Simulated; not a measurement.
Calculated gradients around a point defect for AlN with an Al vacancy

Defect: an Al vacancy, cell charge -3, 53 atoms; a supercell of AlN (rock salt type, Fm-3m) built from an entry of the Crystallography Open Database (COD; perhaps a calculated or model structure), with the ions relaxed around the defect (PBE).

```cif
data_Al26N27
_symmetry_space_group_name_H-M 'Fm-3m'
_symmetry_Int_Tables_number 225
_cell_length_a 11.8140
_cell_length_b 11.8140
_cell_length_c 11.8140
_cell_angle_alpha 90.000
_cell_angle_beta 90.000
_cell_angle_gamma 90.000
loop_
_atom_site_label
_atom_site_type_symbol
_atom_site_symmetry_multiplicity
_atom_site_Wyckoff_symbol
_atom_site_fract_x
_atom_site_fract_y
_atom_site_fract_z
Al1 Al 48 h 0.1619 0.1619 0.0000
Al4 Al 32 f 0.3338 0.1662 0.1662
Al14 Al 24 e 0.5000 0.5000 0.3328
N27 N 32 f 0.1672 0.1672 0.1672
N29 N 24 e 0.5000 0.5000 0.1739
N31 N 48 i 0.5000 0.3328 0.3328
N40 N 4 b 0.5000 0.5000 0.5000
```

One atom of each set is listed; the run and its k-mesh use a cell of 53 atoms with edges of 8.35, 8.35, 8.35 Å.

The vacancy sits at fractional position (0.0000, 0.0000, 0.0000).

All values are calculated (DFT, PBE, plane waves and PAW, scalar-relativistic, 420 eV cutoff, Γ-centred 3×3×3 k-points, Fermi–Dirac smearing 0.01 eV, cell charge -3), not measured.

C_Q = eQV_zz/h, which is 24.18 MHz for Q = 1 b and V_zz = 10²¹ V/m²; η = (V_xx − V_yy)/V_zz.

Moments used: Q(14N) = 20.44 mb; Q(27Al) = 146.6 mb.

Task: What gradients do the nuclei at and around the defect feel?

Result: The run is not spin-polarised.

```csv
site,atoms alike,distance (Å),to the next image (Å),V_zz (10²¹ V/m²),η,C_Q (MHz)
N29,6,2.05,7.05,-2.33,0.00,-1.15
Al1,12,2.71,5.65,0.79,0.57,2.81
N27,8,3.42,5.90,0.26,0.00,0.128
Al14,6,3.93,6.23,-1.87,0.00,-6.64
N31,12,4.40,4.40,-0.54,0.21,-0.269
Al4,8,4.82,4.82,0.021,0.00,0.075
N40,1,5.91,5.91,0.00,–,0
```

In the pure host every site is cubic and has no gradient, so all of these come from the defect and its images; values under about 0.05 can also be noise of the relaxation.

The defect repeats with the cell of 53 atoms, so it feels its images. N31, Al4 and N40 lie about as near to a second image as to the first, so V_zz and η there (zeros too) aren't those beside a lone defect. A uniform background compensates the cell's charge. The cell keeps the host's lattice, and with the defect in it the PBE pressure is 20 GPa (in a charged cell this depends on the convention for the mean potential).

Time and hardware: the run behind this (53 atoms in its input) took 2.1 min (wall time) on one thread of Arm Neoverse V1. Command: `dft run input.yaml --threads 1 --pin off --max-ram 3072MiB --backend cpu --events-out ev --progress --plain --runs-dir out`. The machine was shared, so the time is rough. The program was a development build.
